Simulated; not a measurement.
# Al2O3 (R3m): reference runs

How does Al2O3 come out in PBEsol? The cell is run as given.

All numbers are computed with an electronic-structure code; they aren't measurements. Logs are shortened: lines on timing, memory, paths and dates and some standing lists are left out, and cuts for length are marked.

### Step 1. The structure

The structure is trigonal, space group R3m (No. 160). Conventional cell: a = 3.002 Å, b = 3.002 Å, c = 17.300 Å, α = 90.00°, β = 90.00°, γ = 120.00°. Al (site symmetry 3m) is surrounded by 5 O at 1.73 to 1.96 Å. Around Al (site symmetry 3m) lie 6 O at 1.96 to 1.98 Å. O (site symmetry 3m) has 4 Al at 1.96 Å as nearest neighbours. Around O (site symmetry 3m) lie 4 Al at 1.92 to 1.98 Å. Around O (site symmetry 3m) lie 3 Al at 1.73 Å.

Measurements of this composition are mostly on another form, of space group No. 167.

### Step 2. Single point, PBEsol

input.yaml

```yaml
crystal:
  lattice:
    - [1.500843248, 0.8665122532, 5.76671378]
    - [-1.500843248, 0.8665122532, 5.76671378]
    - [0.0, -1.7330245065, 5.76671378]
  atoms:
    - { symbol: Al, position: [0.30673961, 0.30673961, 0.30673961] }
    - { symbol: Al, position: [0.80706128, 0.80706128, 0.80706128] }
    - { symbol: O, position: [0.19349481, 0.19349481, 0.19349481] }
    - { symbol: O, position: [0.41787587, 0.41787587, 0.41787587] }
    - { symbol: O, position: [0.97182741, 0.97182741, 0.97182741] }
kpoints:
  mp_grid: { grid: [10, 10, 10] }
scf:
  occupations: { method: fermi_dirac, width: 0.05 }
hamiltonian:
  xc: pbesol
  pseudopotentials: { kind: all_electron, lapw: { basis_error: 0.001 } }
output:
  forces: true
  stress: true
  eigenvalues: true
  populations: true
```

Potentials or basis: all-electron LAPW, scalar-relativistic.

Started as:

```bash
> dft run input.yaml --threads 4 --pin off --max-ram 12288MiB --backend cpu --events-out ev --progress --plain --runs-dir out
```

Log:

```text
Warning: RAYON_NUM_THREADS=4 ignored (pool sized by the plan → 4); use --threads N
Al: projections on atomic orbitals take those of the free atom 1s2 2s2 2p6 3s2 3p1, of charge +0.00 (hamiltonian.pseudopotentials.projection_atoms)
O: projections on atomic orbitals take those of the free atom 1s2 2s2 2p4, of charge +0.00 (hamiltonian.pseudopotentials.projection_atoms)
LAPW: plane waves up to 11.192 Å⁻¹, error target 1.0e-3 eV per atom; small_component_spin mean_spin; O in spheres of 0.839 Å, 8 of its electrons in bands, Dirac shells []; Al in spheres of 0.894 Å, 11 of its electrons in bands, Dirac shells [] (how accurate: hamiltonian.pseudopotentials.lapw.basis_error, Limitations)
Engine: dft, x86_64-unknown-linux-gnu
Pseudopotentials: kind: all_electron
Pseudopotential: Al, LAPW, valence charge 11, lapw/all_electron/scalar/gaussian/Al, Koelling and Harmon's equation, gaussian nucleus
Pseudopotential: O, LAPW, valence charge 8, lapw/all_electron/scalar/gaussian/O, Koelling and Harmon's equation, gaussian nucleus
Functional definition: PBEsol
  exchange = pbesol_x
  correlation = pbesol_c
Crystal: 5 atoms, lattice volume = 44.998 Å³
Basis set: ecut = 477.24138402568445 eV, 1071 PW (Γ), FFT grids on a1−a3, a2−a3, a3, exchange–correlation at level 2
Bands: 28, of which v1, the nominal top of the filled ones, is band 23 counted from 1 (22 counted from 0)
Symmetry: 6 space group operations
Space group: R3m (ITA 160), of the structure as read, at distance tolerance 3.6e-5 Å
k-points: 116 of 1000 (time reversal used)
Non-local potential: Al, projectors of the file, none
Non-local potential: O, projectors of the file, none
Initial density: superposition of atomic densities (chi_scale 0.1, normalization cell, long waves kept (reshape's long-wave potential 0.02 eV rms))
Initial wavefunctions: plane waves of lowest kinetic energy (no species holds an atomic orbital)
Functional: x = pbesol(κ = 0.804, μ = 0.12345679012345678), c = pbesol(β = 0.046)
iter 1 solved again at ethr=1.96e-2 eV; its pass at ethr=1.00e-1 eV (dr2=9.00e0 eV) is discarded
SCF iter   1: F=—  HF=-19326.207607 eV  |F-HF|=—  |Δ(HF+E_count)|=         —  Δρ=1.42e-1  dr2=9.00e0  ethr=1.96e-2  ⟨swp⟩=2.0  Hψ=23178  notcnv=0
preconditioner: auto → none  [insulator: Δε(μ)=6.397 eV  Ē_g=18.257 eV  σ=0.050 eV  W_gap=1.00  n_scr=16 (ndim 8)  ℏωp=27.1 eV  f_vac=0.000  D(μ)=0.00/eV (n_scr^D=0)  ε∞_Penn≈3.2]
iter 2 solved again at ethr=5.95e-4 eV; its pass at ethr=1.96e-2 eV (dr2=2.74e-1 eV) is discarded
SCF iter   2: F=—  HF=-19322.348490 eV  |F-HF|=—  |Δ(HF+E_count)|=    3.86e0  Δρ=3.70e-2  dr2=2.74e-1  ethr=5.95e-4  ⟨swp⟩=2.0  Hψ=17871  notcnv=0
SCF iter   3: F=—  HF=-19321.816111 eV  |F-HF|=—  |Δ(HF+E_count)|=   5.32e-1  Δρ=1.75e-2  dr2=1.18e-1  ethr=5.95e-4  ⟨swp⟩=3.0  Hψ=11364  notcnv=0
SCF iter   4: F=—  HF=-19321.809817 eV  |F-HF|=—  |Δ(HF+E_count)|=         —  Δρ=4.75e-3  dr2=9.93e-3  ethr=2.57e-4  ⟨swp⟩=2.0  Hψ=9860  notcnv=0
the basis was enlarged: its passes take 653.3 KiB over the memory plan, 4 of 4 planned eigensolver slots
SCF iter   5: F=—  HF=-19321.803941 eV  |F-HF|=—  |Δ(HF+E_count)|=   5.88e-3  Δρ=6.96e-4  dr2=1.89e-4  ethr=2.16e-5  ⟨swp⟩=3.0  Hψ=9995  notcnv=0
SCF iter   6: F=—  HF=-19321.803854 eV  |F-HF|=—  |Δ(HF+E_count)|=   8.71e-5  Δρ=3.18e-4  dr2=2.35e-5  ethr=4.10e-7  ⟨swp⟩=2.9  Hψ=9484  notcnv=0
SCF iter   7: F=—  HF=-19321.803872 eV  |F-HF|=—  |Δ(HF+E_count)|=   1.82e-5  Δρ=8.55e-5  dr2=3.28e-6  ethr=5.11e-8  ⟨swp⟩=3.0  Hψ=9767  notcnv=0
SCF iter   8: F=—  HF=-19321.803871 eV  |F-HF|=—  |Δ(HF+E_count)|=   3.37e-7  Δρ=3.05e-5  dr2=4.78e-7  ethr=7.13e-9  ⟨swp⟩=3.0  Hψ=9667  notcnv=0
SCF iter   9: F=-19321.803871 eV  HF=-19321.803871 eV  |F-HF|=1.24e-8  |Δ(HF+E_count)|=   1.46e-7  Δρ=9.08e-6  dr2=1.54e-8  ethr=1.04e-9  ⟨swp⟩=2.9  Hψ=9582  notcnv=0
SCF 1 converged in 9 iterations: F = -19321.803871 eV  dr2 = 1.54e-8
SCF converged after 9 iterations
Free energy (F): -19321.803871 eV
Harris-Foulkes:  -19321.803871 eV  (|F-HF|=1.24e-8)
Internal energy: -19321.803871 eV  (E = F + TS)
E sigma→0 (E₀):  -19321.803871 eV
Fermi energy:    11.263907 eV
--- Per-component energies (eV) ---
  E_band       = -3911.803340
  E_kinetic    = 19334.293375
  E_xc         = -1673.207635
  E_electrostatic = -36982.889611  (all electrons and nuclei)
  E_smearing   = -0.000000  (= −TS)
  E_closure    = 0.000000  (closes the sum)
  E_atoms      = -19283.036434  (free atoms, spherical and without spin; not in F)
  Σ components = -19321.803871   (vs F -19321.803871, Δ=0.00e0)
  Basis errors (estimates in eV, not in F): energy 4.9e-4 per atom: plane waves 4.6e-4 (2.8e-4 summed), levels above the bands 1.1e-88, relativity 4.5e-8, radial functions 3.3e-5, core shells 1.4e-10; eigenvalues (radial functions only) 9.1e-7; not estimated: angular momenta, meshes, grids; target (lapw.basis_error) 1.0e-3; muffin-tin radii O 0.839 Å, Al 0.894 Å
--- Forces (eV/Å), atoms counted from 1 ---
  atom   1  Al     0.00000000    -0.00000000     0.00373342
  atom   2  Al    -0.00000000     0.00000000    -0.01875274
  atom   3  O     -0.00000000    -0.00000000     0.06198476
  atom   4  O      0.00000000     0.00000000    -0.03567450
  atom   5  O     -0.00000000     0.00000000    -0.01129271
  max |Σ_I F_I| component: 1.77e-6 eV/Å
--- Stress (GPa, compression-positive) ---
        3.180863       0.000000       0.000000
        0.000000       3.180863       0.000000
        0.000000       0.000000       1.492385
  P = ⅓ Tr σ = 2.6180 GPa (26.180 kbar)
--- Band table (eV; the first three rows and the last of 116) ---
  k-point 0: bands = ["-493.3673", "-492.9733", "-492.9504", "-91.6536", "-91.3800", "-53.3750", "-53.3242", "-53.3242", "-53.0892", "-53.0892", "-53.0199", "-10.6387", "-8.8557", "-7.6938", "4.0874", "4.6462", "5.2664", "5.2664", "7.2358", "7.2358", "8.1363", "8.1363", "9.1602", "13.3469", "16.7311", "16.9159", "21.5509", "21.5509"]
  k-point 1: bands = ["-493.3673", "-492.9733", "-492.9504", "-91.6535", "-91.3799", "-53.3748", "-53.3252", "-53.3244", "-53.0907", "-53.0896", "-53.0198", "-10.5328", "-8.7971", "-7.6508", "3.8175", "4.5686", "5.2018", "5.2695", "7.0465", "7.1124", "7.7540", "8.1454", "9.0217", "13.9181", "17.0185", "17.1953", "21.1613", "21.8630"]
  k-point 2: bands = ["-493.3673", "-492.9733", "-492.9504", "-91.6533", "-91.3796", "-53.3745", "-53.3280", "-53.3251", "-53.0945", "-53.0906", "-53.0194", "-10.2369", "-8.6343", "-7.5508", "3.1951", "4.2543", "5.0403", "5.1675", "6.4323", "6.8288", "7.3848", "8.1359", "8.6861", "15.0307", "17.2941", "18.0250", "20.4908", "21.2311"]
  k-point 115: bands = ["-493.3673", "-492.9733", "-492.9504", "-91.6536", "-91.3800", "-53.3750", "-53.3242", "-53.3242", "-53.0893", "-53.0893", "-53.0199", "-10.3770", "-9.5080", "-7.2319", "3.0323", "5.2516", "5.2516", "6.9749", "7.3102", "7.3102", "7.3320", "8.0757", "8.0757", "14.8208", "15.5622", "16.6963", "21.4779", "21.4779"]
--- Löwdin populations: 5 sites ---
  site symbol       q [e]
     0     Al     11.7525
     1     Al     11.8134
     2      O      8.7361
     3      O      8.7248
     4      O      8.7802
  spilling = 0.003860 (of n_electrons = 50.000000)
```

It took 24 s on 4 threads of Intel Xeon 6975P-C (Granite Rapids), shared host; peak memory 0.8 GiB.

Results:

- Free energy: -19321.8039 eV
- Pressure: 2.6 GPa
- Largest force: 0.062 eV/Å
- Band gap on the k mesh: 4.19 eV, direct
- Loewdin charges: Al +1.25, +1.19; O -0.74, -0.72, -0.78 e

Forces on the atoms (eV/Å):
```
Al   0.000  0.000  0.004
Al   0.000  0.000 -0.019
O    0.000  0.000  0.062
O    0.000  0.000 -0.036
O    0.000  0.000 -0.011
```

Stress tensor (GPa, compression positive):
```
3.18 0.00 0.00
0.00 3.18 0.00
0.00 0.00 1.49
```

Levels at points of the mesh, in eV from the valence-band top:
```csv
k point,band 20,band 21,band 22,band 23,band 24,band 25,band 26,band 27
"(0.00, 0.00, 0.00)",-1.92,-1.02,-1.02,0.00,4.19,7.57,7.76,12.39
"(0.00, 0.00, -0.50)",-2.94,-2.37,-1.14,-0.90,6.78,8.00,9.47,11.45
"(0.00, -0.50, -0.50)",-2.58,-2.40,-1.44,-1.20,6.59,8.06,9.09,11.74
"(-0.50, -0.50, -0.50)",-1.85,-1.83,-1.08,-1.08,5.66,6.40,7.54,12.32
```

A k mesh can miss the band edges. PBEsol gaps usually lie below the measured ones, often by a third to a half.
